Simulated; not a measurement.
# Relaxing Hf₇Au₁₀

Level of theory: DFT PBE, scalar-relativistic, plane waves, PAW. Cutoff 420 eV, Γ-centred k mesh, Gaussian smearing, no spin polarisation in the final step.

A relaxed cell is given with its space group left out.

```yaml
crystal:
  lattice:
    - [6.70046, -4.94273, 0.00000]
    - [6.70046, 4.94273, 0.00000]
    - [0.00000, 0.00000, 9.90296]
  atoms:
    - { symbol: Hf, position: [0.31023, 0.31023, 0.00000] }
    - { symbol: Hf, position: [0.68977, 0.68977, 0.00000] }
    - { symbol: Hf, position: [0.18977, 0.18977, 0.50000] }
    - { symbol: Hf, position: [0.81023, 0.81023, 0.50000] }
    - { symbol: Hf, position: [0.00000, 0.00000, 0.00000] }
    - { symbol: Hf, position: [0.50000, 0.50000, 0.50000] }
    - { symbol: Hf, position: [0.99429, 0.50571, 0.25000] }
    - { symbol: Hf, position: [0.00571, 0.49429, 0.75000] }
    - { symbol: Hf, position: [0.50571, 0.99429, 0.75000] }
    - { symbol: Hf, position: [0.49429, 0.00571, 0.25000] }
    - { symbol: Hf, position: [0.68728, 0.31272, 0.18878] }
    - { symbol: Hf, position: [0.31272, 0.68728, 0.81122] }
    - { symbol: Hf, position: [0.81272, 0.18728, 0.68878] }
    - { symbol: Hf, position: [0.18728, 0.81272, 0.31122] }
    - { symbol: Au, position: [0.14234, 0.14978, 0.20785] }
    - { symbol: Au, position: [0.85766, 0.85022, 0.79215] }
    - { symbol: Au, position: [0.35766, 0.35022, 0.70785] }
    - { symbol: Au, position: [0.35022, 0.35766, 0.29215] }
    - { symbol: Au, position: [0.64234, 0.64978, 0.29215] }
    - { symbol: Au, position: [0.64978, 0.64234, 0.70785] }
    - { symbol: Au, position: [0.14978, 0.14234, 0.79215] }
    - { symbol: Au, position: [0.85022, 0.85766, 0.20785] }
    - { symbol: Au, position: [0.05902, 0.64733, 0.00084] }
    - { symbol: Au, position: [0.94098, 0.35267, 0.99916] }
    - { symbol: Au, position: [0.44098, 0.85267, 0.50084] }
    - { symbol: Au, position: [0.85267, 0.44098, 0.49916] }
    - { symbol: Au, position: [0.55902, 0.14733, 0.49916] }
    - { symbol: Au, position: [0.14733, 0.55902, 0.50084] }
    - { symbol: Au, position: [0.64733, 0.05902, 0.99916] }
    - { symbol: Au, position: [0.35267, 0.94098, 0.00084] }
    - { symbol: Au, position: [0.89481, 0.10519, 0.39774] }
    - { symbol: Au, position: [0.10519, 0.89481, 0.60226] }
    - { symbol: Au, position: [0.60519, 0.39481, 0.89774] }
    - { symbol: Au, position: [0.39481, 0.60519, 0.10226] }
```

Energies over the elements count from the elements' standard structures at the same level, with no empirical corrections.

Task: What space group does it have?

Result: Cmce (No. 64). Conventional cell: a = 13.401 Å, b = 9.885 Å, c = 9.903 Å. Hf on Wyckoff site d (4 atoms of the primitive cell) is coordinated by 10 Au at 2.93–3.01 Å; Hf on Wyckoff site a (2 atoms of the primitive cell) is coordinated by 8 Au at 2.83–2.84 Å; Hf on Wyckoff site e (4 atoms of the primitive cell) is coordinated by 8 Au at 2.85–2.89 Å; Hf on Wyckoff site f (4 atoms of the primitive cell) is coordinated by 7 Au at 2.91–3.02 Å.

Task: How far does it lie from the elements in energy?

Result: -0.56 eV/atom.

Task: Is it a metal?

Result: Yes, bands cross the Fermi level on the 6×6×4 mesh.

The final run used a 6×6×4 mesh on its 34-atom cell and 0.10 eV smearing. The k mesh leaves about 4 meV/atom of noise in metals. Spin–orbit coupling is left out.

Cost: 3 runs of about 110 core-minutes in all, on Arm Neoverse V2 (shared hosts).